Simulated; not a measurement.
Input and command of a plane-wave DFT calculation:

```yaml
crystal:
  lattice:
    - [9.0, 0.0, 0.0]
    - [0.0, 9.3, 0.0]
    - [0.0, 0.0, 3.4136657344]
  atoms:
    - { symbol: Si, position: [0.5, 0.5, 0.0], spin: 0.5 }
    - { symbol: C, position: [0.5, 0.5, 0.465], spin: 0.5 }
basis:
  ecutwfc: 420
kpoints:
  mp_grid: { grid: [1, 1, 19] }
hamiltonian:
  xc: pbe
scf:
  occupations: { method: gaussian, width: 0.05 }
output:
  forces: true
  stress: true
  eigenvalues: true
  populations: true
  write_density: true
  write_potential: true
  elf: true
  volumetric_format: npy
magnetization:
  spin_polarized: true
relax:
  adjacent_minimum: "off"
  f_tol: 0.01
  max_steps: 45
  cell: { fix: [a, b, alpha, beta, gamma], stress_tol: 0.03 }
```

```bash
dft run input.yaml --threads 2 --pin off --max-ram 5120MiB --backend cpu --events-out ev --progress --plain --runs-dir out
```

Processor: AMD EPYC (Zen 3), 2 threads, on a host shared with other jobs.

Estimate time, memory and problem size.

About 49 s on 2 threads of AMD EPYC (Zen 3), on a shared host, peak memory 0.49 GiB. It solves 9 bands at 10 k points (the mesh reduced by the symmetry that the task leaves, which can be less than the crystal's) with about 5423 plane waves (on the last cell), in 55 SCF iterations over 6 ionic steps.
